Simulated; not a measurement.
ZnCdSe2:

```
Cd Se Zn
1.0
     4.15045    0.00000    0.00000
     0.00000    4.15045    0.00000
     0.00000    0.00000    5.96197
Cd Se Zn
1 2 1
Cartesian
  0.0000 0.0000 0.0000
  2.0752 0.0000 1.6331
  0.0000 2.0752 4.3289
  2.0752 2.0752 2.9810
```

The cell comes from a database or a generator and needn't be the stable form of this composition.

Base run:

```yaml
Program: an electronic-structure code
Functional: HSE06 form with a typed share of exact exchange
Potentials_or_basis: built-in PAW
Cutoff: "420 eV (not typed: the program's choice for these potentials)"
k_mesh: 4 × 4 × 3
Occupations: fermi-dirac, width 0.05 eV
Spin: no spin polarisation
```

Its results: band gap on the k mesh 2.50 eV, direct; pressure 0.1 GPa; largest force 0.135 eV/Å.

**Question.** After a change of settings the same cell gave: band gap on the k mesh 1.39 eV, direct; pressure 1.0 GPa; largest force 0.070 eV/Å. Which change was it?
A. share of exact exchange from 0.4 to 0.2
B. share of exact exchange from 0.4 to 0.15
C. share of exact exchange from 0.4 to 0.25
D. share of exact exchange from 0.4 to 0.05

**Answer.** B.

Caveats: odd divisions of the mesh miss points on the zone boundary, where band edges often lie, so the gap on the mesh can be too wide; the PAW data sets come from PBE, with cores solved anew for the run's functional, which leaves a small shift of forces and pressure; the thresholds are loose for stress.

Time and hardware: 8 timed runs behind this (inputs of 4 atoms) took 52 to 86 s of wall time each (median 76 s), on 2 threads of Intel Xeon at 2.7 GHz. Launch command: `dft run input.yaml --threads 2 --pin off --max-ram 5632MiB --backend cpu --events-out ev --progress --plain --runs-dir out`. The hosts were shared, so the times are rough. The program was a development build.
